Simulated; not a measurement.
The system is NbC (Niobocarbide).

```
Nb C
1.0
     0.00000    2.23455    2.23455
     2.23455    0.00000    2.23455
     2.23455    2.23455    0.00000
Nb C
1 1
Direct
  0.00000 0.00000 0.00000
  0.50000 0.50000 0.50000
```

Base run:

```yaml
Program: an electronic-structure code
Functional: LDA
Potentials_or_basis: built-in PAW
Cutoff: "420 eV (not typed: the program's choice for these potentials)"
k_mesh: 7 × 7 × 7
Occupations: fermi-dirac, width 0.05 eV
Spin: spin-orbit coupling, no magnetisation
```

Its results: band gap on the k mesh none (metal or under the smearing width); pressure -8.9 GPa.

Q: The run is repeated on the same cell with these changes: functional from LDA to PBEsol. What comes out?

A: Band gap on the k mesh none (metal or under the smearing width); pressure -4.0 GPa.

PBEsol binds less tightly than LDA, so the same cell stands under more pressure.

Caveats: the PAW data sets come from PBE, with cores solved anew for the run's functional, which leaves a small shift of forces and pressure.

Wall-clock times with 2 atoms in the input: LDA band structure with spin-orbit coupling, 4 s; PBEsol band structure with spin-orbit coupling, 5.9 s. They ran on 2 threads of Arm Neoverse V2. This isn't a like-for-like benchmark. The hosts were shared with other jobs. The program was a development build.
